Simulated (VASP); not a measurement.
A calculation with VASP 6.6.1 of ZnCo3C (native input, structure from a POSCAR):

Contents of INCAR:

```
SYSTEM = ZnCo3C
ALGO     = Normal         ! electronic algorithm
EDIFF    = 1E-6           ! SCF threshold, eV
ENCUT    = 520            ! plane-wave cutoff, eV
GGA      = CA             ! functional
ISIF     = 2              ! what is computed and relaxed
ISMEAR   = 0              ! smearing method
ISPIN    = 2              ! spin polarisation
LASPH    = .True.         ! aspherical terms in the spheres
LCHARG   = .False.        ! write CHGCAR
LMAXMIX  = 4              ! l up to which the mixer works
LORBIT   = 11             ! projections on sites
LREAL    = .False.        ! projectors in reciprocal space
LWAVE    = .False.        ! write WAVECAR
MAGMOM   = 0 2 2 2 0      ! initial moments
NBANDS   = 34             ! bands
NELM     = 100            ! most SCF steps
PREC     = Accurate       ! precision mode
SIGMA    = 0.1            ! smearing width, eV
```

File KPOINTS:

```
k-points
0
Gamma
  7 7 7
  0 0 0
```

Contents of POSCAR:

```
ZnCo3C
3.727
    0.999987754226      0.000000000000      0.000000000000
    0.000000000000      0.999987754226      0.000000000000
    0.000000000000      0.000000000000      0.999987754226
Zn Co C
1 3 1
Direct
    0.0000000000      0.0000000000      0.0000000000
    0.5000000000      0.0000000000      0.5000000000
    0.5000000000      0.5000000000      0.0000000000
    0.0000000000      0.5000000000      0.5000000000
    0.5000000000      0.5000000000      0.5000000000
```

Potentials or basis: VASP PAW LDA potentials, release 54 (Zn, Co, C).

The run is started by

```bash
$ cat potpaw_LDA.54/Zn/POTCAR potpaw_LDA.54/Co/POTCAR potpaw_LDA.54/C/POTCAR > POTCAR
$ mpirun -np 1 vasp_std > vasp.out
```

The cell comes from a database or a generator and needn't be the stable form of this composition.

Question: Write the same calculation in another form: ASE script, structure by space group and Wyckoff sites.

Answer: As run:

Contents of run.py:

```python
from ase.calculators.vasp import Vasp
from ase.dft.bandgap import bandgap
from ase.spacegroup import crystal

atoms = crystal(
    ['Zn', 'Co', 'C'],
    basis=[[0.0, 0.0, 0.0], [0.5, 0.0, 0.5], [0.5, 0.5, 0.5]],
    spacegroup=221,
    setting=1,
    cellpar=[3.72695436, 3.72695436, 3.72695436, 90.0, 90.0, 90.0],
    primitive_cell=True,
)
atoms.set_initial_magnetic_moments([0.0, 2.0, 2.0, 2.0, 0.0])
calc = Vasp(
    directory='calc',
    xc='lda',
    pp='LDA',
    setups='recommended',
    pp_version='54',
    prec='Accurate',
    encut=520,
    ediff=1e-06,
    ismear=0,
    sigma=0.1,
    lreal=False,
    lasph=True,
    nelm=150,
    algo='Normal',
    isif=2,
    lwave=False,
    lcharg=True,
    ispin=2,
    lorbit=11,
    lmaxmix=4,
    lelf=True,
    lvhar=True,
    kpts=[7, 7, 7],
    gamma=True,
    nbands=34,
)
atoms.calc = calc

print('energy (eV):', atoms.get_potential_energy())
print('free energy (eV):', atoms.get_potential_energy(force_consistent=True))
print('forces (eV/A):')
print(atoms.get_forces())
print('stress (eV/A^3, Voigt):', atoms.get_stress())
print('Fermi level (eV):', calc.get_fermi_level())
print('moment (muB):', atoms.get_magnetic_moment())
print('site moments (muB):', atoms.get_magnetic_moments())
gap, top, bottom = bandgap(calc)
print('band gap (eV):', gap, 'from (spin, k, band)', top, 'to', bottom)
```

Potentials or basis: VASP PAW LDA potentials, release 54 (Zn, Co, C).

Command:

```console
$ python run.py
```

Both were run:

|  | native input, structure from a POSCAR | ASE script, structure by space group and Wyckoff sites |
| --- | --- | --- |
| Pressure | -14.1 GPa | -14.1 GPa |
| Band gap on the k mesh | none (metal or under the smearing width) | none (metal or under the smearing width) |
| Net moment | 0.98 μB per cell | 0.98 μB per cell |
| Site moments | Zn -0.02; Co +0.35; C -0.03 μB | Zn -0.02; Co +0.35; C -0.03 μB |
| Valence electrons inside the program's atomic spheres | Zn 10.84; Co 8.51; C 2.47 | Zn 10.84; Co 8.51; C 2.47 |

Keys that steer only the numerical path or the files written may differ.

Cost: of two timed runs behind this (LDA single point; inputs of 5 atoms), the shorter took 64 s of wall time and the longer 71 s, on one MPI rank of Intel Xeon Platinum 8375C (Ice Lake). The hosts were shared with other jobs, which can slow a run.
